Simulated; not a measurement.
TaRu: symmetry broken, then relaxed

Level of theory: DFT PBE, scalar-relativistic, plane waves, PAW. The runs took a 420 eV cutoff, a Γ-centred 10×10×10 mesh and Gaussian smearing (0.15 eV). Spin–orbit coupling is left out, which can shift energies with elements as heavy as these. No spin polarisation. Energies are free energies at this smearing, counted from the undisturbed cell; pressure is positive in compression.

Zero of the scan (relaxed at this level; it needn't be the usual structure):

```xyz
2
Lattice="3.1737 0.0000 0.0000 0.0000 3.1737 0.0000 0.0000 0.0000 3.1737" Properties=species:S:1:pos:R:3 pbc="T T T"
Ta    1.5868    1.5868    1.5868
Ru    0.0000    0.0000    0.0000
```

The atoms are displaced (Å, in the unstrained cell):

```
atom ux uy uz
 Ta1   0.048  -0.030  -0.053
 Ru2  -0.048   0.030   0.053
```

The atoms are then relaxed in that fixed cell.

Task: Does the relaxation return to the undisturbed structure?

Result: Yes (up to a choice of domain or origin): same space group and volume, and an energy 0.0 meV/atom from it. The disturbance itself cost 29.7 meV/atom. The final space group reads Pm-3m (tolerance 0.05 Å) and the volume changes by 0.00 %.

Final structure:

```
Ta Ru
1.0
     3.17367    0.00000    0.00000
     0.00000    3.17367    0.00000
     0.00000    0.00000    3.17367
Ta Ru
1 1
Direct
  0.50003 0.49999 0.49997
  0.99997 0.00001 0.00003
```

The relaxation, step by step (energy from the first step):

```
step  ΔE (meV/atom) largest force component (eV/Å) pressure (GPa)
   1            0.0                           0.528             n/a
   2          -28.4                           0.106             n/a
   3          -29.7                           0.001             n/a
   4          -29.7                           0.001             n/a
```

Cost: 3 runs of about 1 core-minutes in all, on Intel Xeon 6975P-C (Granite Rapids) (shared hosts).